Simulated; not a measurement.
Energy ranking of Ta₃Sb structures

These are results of DFT PBE, scalar-relativistic, plane waves, PAW, not measurements. All cells share a 420 eV cutoff and Γ-centred k meshes spaced at most 0.3 Å⁻¹ (0.19 for metals, 2π included).

Temperature and zero-point effects are left out. Larger cells and other orderings weren't all tried, so the list isn't exhaustive. The k mesh leaves about 4 meV/atom of noise in metals. Spin–orbit coupling is left out. No run is spin-polarised.

| # | started from | space group | atoms | V (Å³/atom) | ΔE (meV/atom) | gap on mesh (eV) | rattle test |
| --- | --- | --- | --- | --- | --- | --- | --- |
| 1 | database cell | Pm-3n (No. 223) | 8 | 18.6 | 0 | 0.00 | - |
| 2 | Cu3Au (L1_2) type | Pm-3m (No. 221) | 4 | 18.7 | 114 | 0.00 | returns |
| 3 | TiAl3 (D0_22) type | I4/mmm (No. 139) | 4 | 18.9 | 191 | 0.00 | - |
| 4 | BiF3 (D0_3) type | Fm-3m (No. 225) | 4 | 18.8 | 331 | 0.00 | - |
| 5 | Na3As type | P6_3/mmc (No. 194) | 8 | 19.9 | 551 | 0.00 | - |
| 6 | Li3N type | P6/mmm (No. 191) | 4 | 25.8 | 1758 | 0.00 | - |

The lowest structure: Space group Pm-3n (No. 223), cubic, a = 5.298 Å. Around Ta lie 2 Ta at 2.65 Å, 4 Sb at 2.96 Å and 8 Ta at 3.24 Å; Sb is coordinated by 12 Ta at 2.96 Å. Its energy against the elements is -0.09 eV/atom. The zero of energy is the lowest elemental structures computed at the same level; no fitted shifts are applied.

```xyz
8
Lattice="5.2977 0.0000 0.0000 0.0000 5.2977 0.0000 0.0000 0.0000 5.2977" Properties=species:S:1:pos:R:3 pbc="T T T"
Ta    1.3244    0.0000    2.6488
Ta    2.6488    3.9733    0.0000
Ta    3.9733    0.0000    2.6488
Ta    2.6488    1.3244    0.0000
Ta    0.0000    2.6488    3.9733
Ta    0.0000    2.6488    1.3244
Sb    0.0000    0.0000    0.0000
Sb    2.6488    2.6488    2.6488
```

The second: Space group Pm-3m (No. 221), cubic, a = 4.214 Å. Ta has 4 Sb at 2.98 Å and 8 Ta at 2.98 Å; around Sb lie 12 Ta at 2.98 Å.

Cost: 10 of the runs behind this took 5.4 s to 6.6 min of wall time each (median 55 s), on 1 to 4 threads of various Arm Neoverse and Intel Xeon processors (where recorded). Some hosts were shared with other jobs. The program was a development build.
